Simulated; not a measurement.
Debugging a band structure of MoS₂, space group P-6m2 (the Python package of the program (0.2.0)).

Contents of `POSCAR`:
```text
MoS2
1.0
   3.18401552    0.00000000    0.00000000
  -1.59200776    2.75743832    0.00000000
   0.00000000    0.00000000   28.38731980
Mo S
3 6
Direct
   0.66666667    0.33333333    0.00000000
   0.33333333    0.66666667    0.77183523
   0.33333333    0.66666667    0.22816477
   0.33333333    0.66666667    0.05466588
   0.66666667    0.33333333    0.82650691
   0.66666667    0.33333333    0.28281249
   0.33333333    0.66666667    0.94533412
   0.66666667    0.33333333    0.71718751
   0.66666667    0.33333333    0.17349309
```

The script, `bands_mos2.py`:
```python
"""Bands of MoS2 along a path through the zone."""

import dft as az
from ase.io import read
import matplotlib.pyplot as plt
import numpy as np

KGRID = (9, 9, 1)
FUNCTIONAL = "lda"
EXTRA_BANDS = 10

atoms = read("POSCAR", format="vasp")
crystal = az.Crystal.from_ase(atoms)

# high-symmetry points in fractions of the reciprocal vectors
path = [
    ("G", (0.0, 0.0, 0.0)),
    ("M", (0.5, 0.0, 0.0)),
    ("K", (0.33333, 0.33333, 0.0)),
    ("G", (0.0, 0.0, 0.0)),
    ("A", (0.0, 0.0, 0.5)),
    ("L", (0.5, 0.0, 0.5)),
    ("H", (0.33333, 0.33333, 0.5)),
]
base = (
    crystal.calculation()
    .pseudopotentials("paw")
    .kpoints(*KGRID)
    .functional(FUNCTIONAL)
    .basis(19 * az.Ha)
    .band_structure([point for _, point in path], intervals=8)
    .scf(extra_bands=EXTRA_BANDS)
)
done = base.run(threads=1, backend="cpu")
report = done.report

n_atoms = len(report["lattice"]["sites"])
print("F =", round(report["free_energy_ev"], 4), "eV for", n_atoms, "atoms")
print("E(sigma -> 0) =", round(report["energy_sigma0_ev"], 4), "eV, TS =", round(report["entropy_ts_ev"], 5), "eV")
print("closed by", report["closed_by"], "after", report["n_iterations"], "iterations")

bands = done.band_structure()
fermi = bands.fermi_energy_ev
print(f"zero of the bands: {fermi:.3f} eV, the Fermi level found on the SCF mesh")
reciprocal = 2 * np.pi * np.linalg.inv(done.lattice.cell_ang).T
steps = np.linalg.norm(np.diff(bands.kpoints_frac @ reciprocal, axis=0), axis=1)
distance = np.concatenate([[0], np.cumsum(steps)])
fig, ax = plt.subplots(figsize=(5, 4))
for channel, colour in zip(bands.channels, ("C0", "C3")):
    ax.plot(distance, channel.eigenvalues_ev - fermi, colour, lw=1)
ax.set_xticks(distance[::8], [label for label, _ in path])
ax.set(ylim=(-6, 6), ylabel="E - E_F (eV)", xlim=(0, distance[-1]))
ax.grid(axis="x")
fig.savefig("bands.png", dpi=100)
first = bands.channels[0].eigenvalues_ev - fermi
near = np.argsort(np.abs(first.mean(axis=0)))[:4]
for band in sorted(near):
    print(f"band {band + 1}: {first[:, band].min():.3f} to {first[:, band].max():.3f} eV")
```

Running `python bands_mos2.py` prints:
```text
Traceback (most recent call last):
  File "bands_mos2.py", line 34, in <module>
    done = base.run(threads=1, backend="cpu")
  ...
dft.RefusalError: YAML parse error: `scf.occupations.method` is required: fixed only where the cell keeps a band gap throughout the run, explicit beside scf.occupations.values (under evaluate: without them), else a smearing such as fermi_dirac (scf.occupations.width is optional; its entry in the input reference gives the default)
```
(Library frames cut from the traceback.)

Find the fault and give the corrected script.

The fault: the occupations aren't stated. The correction:

```diff
--- before
+++ after
@@ -9,2 +9,3 @@
 FUNCTIONAL = "lda"
+OCCUPATIONS = "cold"
 EXTRA_BANDS = 10
@@ -29,2 +30,3 @@
     .functional(FUNCTIONAL)
+    .occupations(OCCUPATIONS, width=50 * az.meV)
     .basis(19 * az.Ha)
```

With that change:

```console
$ python bands_mos2.py
F = -19754.3703 eV for 9 atoms
E(sigma -> 0) = -19754.3703 eV, TS = -0.0 eV
closed by deck_thresholds after 9 iterations
zero of the bands: 5.323 eV, the Fermi level found on the SCF mesh
band 39: -1.976 to -0.606 eV
band 40: 0.540 to 1.676 eV
band 41: 0.540 to 1.676 eV
band 42: 0.540 to 1.682 eV
```

Caveats:
- Total energies depend on the potentials; only differences at equal settings carry meaning. A total without «per atom» is that of the cell as typed.
- No spin polarisation was allowed.
- The cell holds layers, chains or clusters in vacuum, no bulk phase.
- The computed bands are complete only to about 2.0 eV above the Fermi level.
- An opening on this mesh may only mean that it misses a point where bands touch.
- Legs of the path along the vacuum direction only repeat the in-plane bands.
- This cell is a computed structure, which may not be the phase found in nature.
- Levels are Kohn-Sham eigenvalues on this mesh, without spin-orbit coupling.
- Finished in 44 s on 1 thread of Intel(R) Xeon(R) Processor @ 2.30GHz, with other jobs on the host, peak memory 0.93 GiB.
